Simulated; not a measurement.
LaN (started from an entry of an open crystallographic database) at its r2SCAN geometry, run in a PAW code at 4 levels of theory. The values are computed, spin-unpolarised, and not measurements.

The LDA input:
```yaml
crystal:
  lattice:
    - [0.0, 2.6527537566, 2.6527537566]
    - [2.6527537566, 0.0, 2.6527537566]
    - [2.6527537566, 2.6527537566, 0.0]
  atoms:
    - { symbol: La, position: [0.0, 0.0, 0.0] }
    - { symbol: "N", position: [0.5, 0.5, 0.5] }
kpoints:
  mp_grid: { grid: [8, 8, 8] }
  band_path:
    path:
      - [0.0, 0.0, 0.0]
      - [0.5, 0.0, 0.5]
      - [0.625, 0.25, 0.625]
      - [0.375, 0.375, 0.75]
      - [0.5, 0.5, 0.5]
      - [0.5, 0.25, 0.75]
      - [0.5125, 0.025, 0.5125]
      - [0.45, 0.0, 0.45]
    npoints: 1
hamiltonian:
  xc: lda
scf:
  occupations: { method: fermi_dirac, width: 0.02 }
  n_extra_bands: 4
output:
  forces: true
  stress: true
  eigenvalues: true
```

Main results, then, where recorded, the levels near the gap in eV from the Fermi energy (columns number the bands from 0), one row a point of the path (Γ, X, U, K, L, W, X–U (0.10), Γ–X (0.90)):
```
Crystal: 2 atoms, lattice volume = 37.335 Å³
Symmetry: 48 space group operations
Space group: Fm-3m (ITA 225)
```
```
Basis set: ecut = 420 eV, 725 PW (Γ)
k-points: 29 of 512
SCF 1 converged in 6 iterations: F = -6452.730433 eV  dr2 = 3.90e-8
Free energy (F): -6452.730433 eV
Internal energy: -6452.730305 eV  (E = F + TS)
E sigma→0 (E₀):  -6452.730369 eV
Entropy (-TS):   -0.000128 eV (-0.064 meV/atom)
Fermi energy:    11.268120 eV
--- Stress (GPa, compression-positive) ---
       -6.433188       0.000000       0.000000
        0.000000      -6.433188       0.000000
        0.000000       0.000000      -6.433188
  P = ⅓ Tr σ = -6.4332 GPa (-64.332 kbar)
```
```tsv
band_4	band_5	band_6	band_7	band_8	band_9	band_10
-11.638	-0.416	-0.416	-0.416	2.768	2.768	2.768
-11.783	-0.135	-0.135	-0.068	0.055	3.574	3.648
-10.998	-1.438	-0.980	-0.246	1.607	3.421	3.496
-10.998	-1.438	-0.980	-0.246	1.607	3.421	3.496
-9.765	-3.074	-2.017	-2.017	3.215	3.466	3.466
-10.885	-1.819	-0.405	-0.405	2.526	2.526	3.692
-11.771	-0.215	-0.147	0.014	0.052	3.573	3.646
-11.714	-0.156	-0.156	-0.119	-0.029	3.580	3.647
```

With LDA the bands overlap by 0.04 eV (counted from 1, band 8 peaks at X–U (0.10 of the way from X) and band 9 bottoms out at Γ–X (0.90 of the way from Γ)): no gap.

**Question.** In the first input these blocks are replaced (the band path and keys that only write files left aside):
```yaml
hamiltonian:
  xc: r2scan
```
What comes out?

**Answer.**
```
Basis set: ecut = 500 eV, 941 PW (Γ)
k-points: 29 of 512
SCF 1 converged in 7 iterations: F = -6652.526607 eV  dr2 = 1.48e-8
Free energy (F): -6652.526607 eV
Internal energy: -6652.526589 eV  (E = F + TS)
E sigma→0 (E₀):  -6652.526598 eV
Entropy (-TS):   -0.000017 eV (-0.009 meV/atom)
Fermi energy:    11.707883 eV
--- Stress (GPa, compression-positive) ---
       -0.002569       0.000000       0.000000
        0.000000      -0.002569       0.000000
        0.000000       0.000000      -0.002569
  P = ⅓ Tr σ = -0.0026 GPa (-0.026 kbar)
```
```tsv
band_4	band_5	band_6	band_7	band_8	band_9	band_10
-12.801	-0.584	-0.584	-0.584	2.946	2.946	2.946
-13.010	-0.295	-0.295	-0.102	0.102	4.012	4.098
-12.148	-1.579	-1.187	-0.406	1.808	3.830	3.918
-12.148	-1.579	-1.187	-0.406	1.808	3.830	3.918
-10.869	-3.175	-2.255	-2.255	3.614	3.890	3.890
-12.028	-2.020	-0.553	-0.553	2.800	2.800	4.137
-12.997	-0.333	-0.307	-0.106	0.143	4.011	4.096
-12.932	-0.317	-0.317	-0.281	0.142	4.017	4.097
```
With r2SCAN the gap is 0.20 eV and direct, at X. The mean stress is close to zero (0.00 GPa).

**Question.** Another run on the same cell gave
```
Basis set: ecut = 420 eV, 725 PW (Γ)
k-points: 16 of 216
SCF 1 converged in 11 iterations: F = -6636.646429 eV  dr2 = 4.97e-11
SCF 2 stopped early in 6 iterations: F = -6641.055362 eV  dr2 = 5.24e-6
hybrid outer 1: dexx = +1.648e-2 eV, tail = 3.97e-5 eV
SCF 3 converged in 4 iterations: F = -6641.054921 eV  dr2 = 1.43e-9
hybrid outer 2: dexx = +1.182e-6 eV, tail = 1.38e-8 eV, Δε = 4.12e-3 eV
Free energy (F): -6641.054921 eV
Fermi energy:    11.410967 eV
--- Stress (GPa, compression-positive) ---
       -1.327530       0.000000       0.000000
        0.000000      -1.327530       0.000000
        0.000000       0.000000      -1.327530
  P = ⅓ Tr σ = -1.3275 GPa (-13.275 kbar)
```
```tsv
band_4	band_5	band_6	band_7	band_8	band_9	band_10
-13.612	-0.682	-0.682	-0.682	3.410	3.410	3.410
-13.776	-0.432	-0.432	-0.396	0.390	5.940	5.956
-12.830	-1.889	-1.420	-0.701	2.317	5.296	5.712
-12.830	-1.889	-1.420	-0.701	2.317	5.296	5.712
-11.447	-3.683	-2.579	-2.579	5.139	5.749	5.749
-12.692	-2.332	-0.828	-0.828	3.581	3.581	6.084
-13.761	-0.466	-0.445	-0.400	0.427	5.935	5.953
-13.691	-0.583	-0.456	-0.456	0.434	5.919	5.950
```
Which level of theory and mesh gave it?

**Answer.** It is HSE06, judged by the exchange loop and the size of the gap (a near hybrid could fit too), on 6×6×6; the blocks that differ from the first input, but for the band path:
```yaml
kpoints:
  mp_grid: { grid: [6, 6, 6] }
hamiltonian:
  xc: hse06
```
HSE06 gives a direct gap of 0.79 eV at X. At this geometry HSE06 finds -1.3 GPa, compression counted positive: its own equilibrium volume is smaller. (The program warns that its thresholds are loose for a hybrid's stress.)

**Question.** Another run on the same cell gave
```
Basis set: ecut = 420 eV, 725 PW (Γ)
k-points: 16 of 216
SCF 1 stopped early in 5 iterations: F = -6636.645982 eV  dr2 = 1.10e-7
SCF 2 stopped early in 6 iterations: F = -6640.016922 eV  dr2 = 3.18e-5
hybrid outer 1: dexx = +3.698e-2 eV, tail = 1.08e-4 eV
SCF 3 converged in 4 iterations: F = -6640.016754 eV  dr2 = 3.04e-9
hybrid outer 2: dexx = +4.046e-6 eV, tail = 5.32e-8 eV, Δε = 2.97e-3 eV
Free energy (F): -6640.016754 eV
Fermi energy:    10.644295 eV
--- Stress (GPa, compression-positive) ---
       -1.195989       0.000000       0.000000
        0.000000      -1.195989       0.000000
        0.000000       0.000000      -1.195989
  P = ⅓ Tr σ = -1.1960 GPa (-11.960 kbar)
```
```tsv
band_4	band_5	band_6	band_7	band_8	band_9	band_10
-13.248	-0.259	-0.259	-0.259	4.547	4.547	4.547
-13.410	-0.005	-0.005	0.000	1.474	7.124	7.144
-12.461	-1.507	-1.020	-0.310	3.450	6.465	6.894
-12.461	-1.507	-1.020	-0.310	3.450	6.465	6.894
-11.072	-3.335	-2.205	-2.205	6.303	6.934	6.934
-12.323	-1.946	-0.435	-0.435	4.728	4.728	7.273
-13.395	-0.037	-0.019	-0.004	1.508	7.119	7.142
-13.325	-0.189	-0.030	-0.030	1.518	7.101	7.138
```
Which level of theory and mesh gave it?

**Answer.** It is PBE0, judged by the exchange loop and the size of the gap (a near hybrid could fit too), on 6×6×6; the blocks that differ from the first input, but for the band path:
```yaml
kpoints:
  mp_grid: { grid: [6, 6, 6] }
hamiltonian:
  xc: pbe0
scf:
  occupations: { method: fixed }
  n_extra_bands: 4
```
With PBE0 the gap is 1.47 eV and direct, at X. At this geometry PBE0 finds -1.2 GPa, compression counted positive: its own equilibrium volume is smaller. (The program warns that its thresholds are loose for a hybrid's stress.)

Small level splittings and stresses of the hybrids carry the error of their coarser meshes.

Totals of different functionals can't be compared.

The runs are scalar-relativistic, without spin-orbit coupling.

The meshes of the hybrids are coarse, so their gaps aren't converged to the digits shown.

Wall time of the runs with 2 atoms in the input: LDA single point, 1.8 s; PBE band structure, 1.9 s; r2SCAN single point, 3.5 s; PBE relaxation, 5.3 s; r2SCAN relaxation, 9.4 s; HSE06 single point, 1.7 min; PBE0 single point, 1.7 min. They ran on 2 threads of Arm Neoverse N1. Launch command: `dft run input.yaml --threads 2 --pin off --max-ram 2211MiB --backend cpu --events-out ev --progress --plain --runs-dir out`. The times give a sense of scale, and aren't a controlled comparison. The hosts were shared, and the program was a development build.
